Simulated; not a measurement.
Runs of the program on PbO (Litharge). Symmetry: P4/nmm, No. 129, tetragonal system. The conventional cell has a = 3.990 Å, b = 3.990 Å, c = 5.010 Å, α = 90.00°, β = 90.00°, γ = 90.00°. Pb (site symmetry 4mm) has 4 O at 2.33 Å as nearest neighbours. O (site symmetry -4m2) has 4 Pb at 2.33 Å as nearest neighbours.

```tsv
task	level	cell	k mesh	cutoff (eV)	points for each segment of the path	gap on the mesh (eV)	pressure (GPa)	largest force (eV/Å)
band structure	r2SCAN50	as given	4 × 4 × 3	500	4	4.01	-	(b)
band structure	r2SCAN	as given	7 × 7 × 6	500	14	1.71	-0.3	0.39
relaxation of cell and atoms	LDA	relaxed	7 × 7 × 6	420	-	(a)	0.0	-
band structure	r2SCANh	as given	4 × 4 × 3	500	4	1.95	-	0.59
```

Alike in all rows: potentials or basis built-in PAW; no spin polarisation; smearing fermi-dirac 0.05 eV.

Estimate the missing entries.

(a) 1.33; (b) 1.26.

Caveats: spin-orbit coupling is left out, which as a rule narrows the gap of such compounds by several tenths of an eV; the PAW data sets come from PBE, with cores solved anew for the run's functional, which leaves a small shift of forces and pressure; forces of over 1 eV/Å show positions far from the minimum, so gaps and moduli don't describe the material at rest (some runs); the k mesh misses the band edges, so the gap on the mesh is wider than the one along the path (some runs); the plane-wave basis is chosen anew once the cell has moved, so the energies of steps on either side of that aren't comparable (some runs).

A k mesh can miss the band edges, and the runs leave out spin-orbit coupling on Pb.

Not every run made on this cell is shown here.

Wall-clock times with 4 atoms in the input: r2SCAN band structure, 21 s; LDA cell relaxation, 30 s; r2SCANh band structure, 10 min; r2SCAN50 band structure, 11 min. They ran on 2 threads of Intel Xeon at 2.5 GHz (Skylake/Cascade Lake). Launch command: `dft run input.yaml --threads 2 --pin off --max-ram 5632MiB --backend cpu --events-out ev --progress --plain --runs-dir out`. The times give a sense of scale, and aren't a controlled comparison. The hosts were shared with other jobs. The program was a development build.
